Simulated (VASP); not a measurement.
# GaSb (F-43m) in VASP: notebook, part 2 of 2

VASP 6.6.1.

## (4) Single point, PBE+D4

This run uses another cell than the first one, of 29.20 Å³/atom, 1.041 times its volume.

INCAR

```
SYSTEM = GaSb
PREC     = Accurate       ! precision mode
ENCUT    = 520            ! plane-wave cutoff, eV
EDIFF    = 1E-6           ! SCF threshold, eV
ISMEAR   = -1             ! smearing method
SIGMA    = 0.05           ! smearing width, eV
LREAL    = .FALSE.        ! projectors in reciprocal space
LASPH    = .TRUE.         ! aspherical terms in the spheres
NELM     = 100            ! most SCF steps
ALGO     = Normal         ! electronic algorithm
ISIF     = 2              ! what is computed and relaxed
LWAVE    = .FALSE.        ! write WAVECAR
LCHARG   = .FALSE.        ! write CHGCAR
GGA      = PE             ! functional
IVDW     = 13             ! dispersion correction
NBANDS   = 16             ! bands
```

KPOINTS

```
Automatic mesh
0
G
  8 8 8
  0 0 0
```

POSCAR

```
GaSb
1.0
    0.0000000000      3.0792588685      3.0792588685
    3.0792588685      0.0000000000      3.0792588685
    3.0792588685      3.0792588685      0.0000000000
Sb Ga
1 1
Direct
    0.7500000000      0.7500000000      0.7500000000
    0.0000000000      0.0000000000      0.0000000000
```

Launch:

```console
> cat potpaw_PBE.64/Sb/POTCAR potpaw_PBE.64/Ga_d/POTCAR > POTCAR
> mpirun -np 1 vasp_std > vasp.out
```

It took 10 s on 1 thread of Intel Xeon 6975P-C (Granite Rapids), shared host; peak memory 0.18 GiB.

It converged, with:

```yaml
Free_energy: -8.1878 eV
Pressure: -1.1 GPa
Band_gap_on_the_k_mesh: zero (filled and empty bands touch)
Dispersion_energy_per_atom: -0.414 eV
```

Levels at points of the mesh, in eV from the Fermi level:
```
           k point  band 5  band 6  band 7  band 8  band 9  band 10  band 11  band 12  band 13  band 14
(0.00, 0.00, 0.00)  -14.99  -11.38   -0.15   -0.04   -0.04    -0.04     2.74     2.74     2.74     5.74
(0.50, 0.00, 0.00)  -14.99   -9.81   -6.31   -1.17   -1.17     0.32     3.70     3.70     6.44     9.19
(0.50, 0.50, 0.00)  -14.99   -9.01   -6.77   -2.55   -2.55     0.88     1.25     8.51     8.51     9.85
```

Caveat: spin-orbit coupling is left out, which moves the levels of the heavy elements; pairwise dispersion overbinds metals, which lowers pressure and volume.

## (5) Single point, BLYP+D4

This run uses another cell than the first one, of 26.91 Å³/atom, 0.959 times its volume.

INCAR

```
AGGAC = 1.0
AGGAX = 1.0
ALDAC = 0.0
ALDAX = 1.0
ALGO = Normal
EDIFF = 1E-6
ENCUT = 500
GGA = B5
GGA_COMPAT = False
ISIF = 2
ISMEAR = -1
IVDW = 13
LASPH = True
LCHARG = True
LELF = True
LREAL = False
LVHAR = True
LWAVE = False
NBANDS = 21
NELM = 120
PREC = Accurate
SIGMA = 0.05
VDW_A1 = 0.44488865
VDW_A2 = 4.0933009
VDW_S6 = 1.0
VDW_S8 = 2.34076671
```

KPOINTS

```
k-points
0
Gamma
  8 8 8
```

POSCAR

```
GaSb
1.0
    0.0000000000      2.9965539066      2.9965539066
    2.9965539066      0.0000000000      2.9965539066
    2.9965539066      2.9965539066      0.0000000000
Sb Ga
1 1
Direct
    0.7500000000      0.7500000000      0.7500000000
    0.0000000000      0.0000000000      0.0000000000
```

Potentials or basis: VASP PAW PBE potentials, release 64 (Sb_d_GW, Ga_d).

Launch:

```console
> cat potpaw_PBE.64/Sb_d_GW/POTCAR potpaw_PBE.64/Ga_d/POTCAR > POTCAR
> mpirun -np 1 vasp_std > vasp.out
```

Run time: 35 s. Hardware: 1 thread of Intel Xeon Platinum 8375C at 2.90GHz (Ice Lake), shared host; peak memory 0.2 GiB.

It converged, with:

- Free energy: -7.5820 eV
- Pressure: 4.1 GPa
- Band gap on the k mesh: 0.32 eV, direct
- Dispersion energy per atom: -0.851 eV

Levels at points of the mesh, in eV from the valence-band top:
| k point | band 11 | band 12 | band 13 | band 14 | band 15 | band 16 | band 17 | band 18 |
| --- | --- | --- | --- | --- | --- | --- | --- | --- |
| (0.00, 0.00, 0.00) | -11.93 | 0.00 | 0.00 | 0.00 | 0.32 | 2.81 | 2.81 | 2.81 |
| (0.50, 0.00, 0.00) | -10.17 | -6.66 | -1.24 | -1.24 | 0.53 | 3.84 | 3.84 | 6.69 |
| (0.50, 0.50, 0.00) | -9.26 | -7.11 | -2.76 | -2.76 | 0.94 | 1.31 | 9.06 | 9.06 |

Caveat: the PAW data sets were made with another functional, which shifts forces and pressure a little; spin-orbit coupling is left out, which moves the levels of the heavy elements. A k mesh can miss the band edges.

## (6) Single point, SVWN5

This run uses another cell than the first one, of 27.66 Å³/atom, 0.986 times its volume.

INCAR

```
PREC     = Accurate       # precision mode
ENCUT    = 500            # plane-wave cutoff, eV
EDIFF    = 1E-6           # SCF threshold, eV
ISMEAR   = -1             # smearing method
SIGMA    = 0.05           # smearing width, eV
LREAL    = False          # projectors in reciprocal space
LASPH    = True           # aspherical terms in the spheres
NELM     = 120            # most SCF steps
ALGO     = Normal         # electronic algorithm
ISIF     = 2              # what is computed and relaxed
LWAVE    = False          # write WAVECAR
LCHARG   = False          # write CHGCAR
GGA      = VW             # functional
NBANDS   = 21             # bands
GGA_COMPAT= False
```

KPOINTS

```
regular mesh
0
Gamma
  8 8 8
```

POSCAR

```
GaSb
1.0
    0.0000000000      3.0242455298      3.0242455298
    3.0242455298      0.0000000000      3.0242455298
    3.0242455298      3.0242455298      0.0000000000
Sb Ga
1 1
Direct
    0.7500000000      0.7500000000      0.7500000000
    0.0000000000      0.0000000000      0.0000000000
```

Potentials or basis: VASP PAW PBE potentials, release 64 (Sb_d_GW, Ga_d).

Launch:

```console
> cat potpaw_PBE.64/Sb_d_GW/POTCAR potpaw_PBE.64/Ga_d/POTCAR > POTCAR
> mpirun -np 1 vasp_std > vasp.out
```

Wall time 12 s (1 thread of Intel Xeon 6975P-C (Granite Rapids), shared host); peak memory 0.17 GiB.

The run converged. Its results:

* Free energy: -8.5839 eV
* Pressure: -0.1 GPa

Levels at points of the mesh, in eV from the Fermi level:
| k point | band 12 | band 13 | band 14 | band 15 | band 16 | band 17 |
| --- | --- | --- | --- | --- | --- | --- |
| (0.00, 0.00, 0.00) | -0.07 | -0.07 | -0.07 | -0.01 | 2.69 | 2.69 |
| (0.50, 0.00, 0.00) | -6.65 | -1.28 | -1.28 | 0.28 | 3.68 | 3.68 |
| (0.50, 0.50, 0.00) | -7.08 | -2.76 | -2.76 | 0.74 | 1.04 | 8.79 |

Caveat: the PAW data sets were made with another functional, which shifts forces and pressure a little; spin-orbit coupling is left out, which moves the levels of the heavy elements.

## (7) Summary

| level | potentials or basis | cell | cutoff (eV) | second run | gap on the mesh (eV) | pressure (GPa) |
| --- | --- | --- | --- | --- | --- | --- |
| BLYP+D3(BJ) | VASP PAW PBE potentials, release 64 (Sb, Ga_d) | a = 4.297 Å, angles 60.0°, 2 atoms | 520 | - | - | 1.6 |
| BLYP+D3(BJ) | VASP PAW PBE potentials, release 64 (Sb, Ga_d) | a = 4.326 Å, angles 60.0°, 2 atoms | 520 | - | none | 0.6 |
| PBE+D4 | VASP PAW PBE potentials, release 64 (Sb, Ga_d) | a = 4.355 Å, angles 60.0°, 2 atoms | 520 | - | none | -1.1 |
| BLYP+D4 | VASP PAW PBE potentials, release 64 (Sb_d_GW, Ga_d) | a = 4.238 Å, angles 60.0°, 2 atoms | 500 | valence_matched | 0.32 | 4.1 |
| SVWN5 | VASP PAW PBE potentials, release 64 (Sb_d_GW, Ga_d) | a = 4.277 Å, angles 60.0°, 2 atoms | 500 | valence_matched | - | -0.1 |

Alike in all rows: task single point; no spin polarisation; k mesh 8 × 8 × 8; smearing fermi-dirac 0.05 eV.

Caveats: spin-orbit coupling is left out, which moves the levels of the heavy elements; the PAW data sets were made with another functional, which shifts forces and pressure a little (some runs); pairwise dispersion overbinds metals, which lowers pressure and volume (some runs).

Absolute energies hang on the potentials; compare differences alone.

## (8) How close it comes

Step 3. Against the measured gap of GaSb, 0.811 eV (direct; 4.2 K; a printed reference work, data compilation), the calculated 0.00 eV is off by -0.81 eV. Spin-orbit coupling on Ga, Sb is left out. The value is that of BLYP+D3(BJ) on a finite k mesh, which can miss the band edges, without temperature or zero-point motion. Semilocal functionals fall short of measured gaps as a rule.

Step 4. A measured gap of GaSb is 0.811 eV (direct; 4.2 K; a printed reference work, data compilation); the calculated 0.00 eV misses it by -0.81 eV. Spin-orbit coupling on Ga, Sb is left out. The value is that of PBE+D4 on a finite k mesh, which can miss the band edges, without temperature or zero-point motion. Semilocal functionals fall short of measured gaps as a rule.
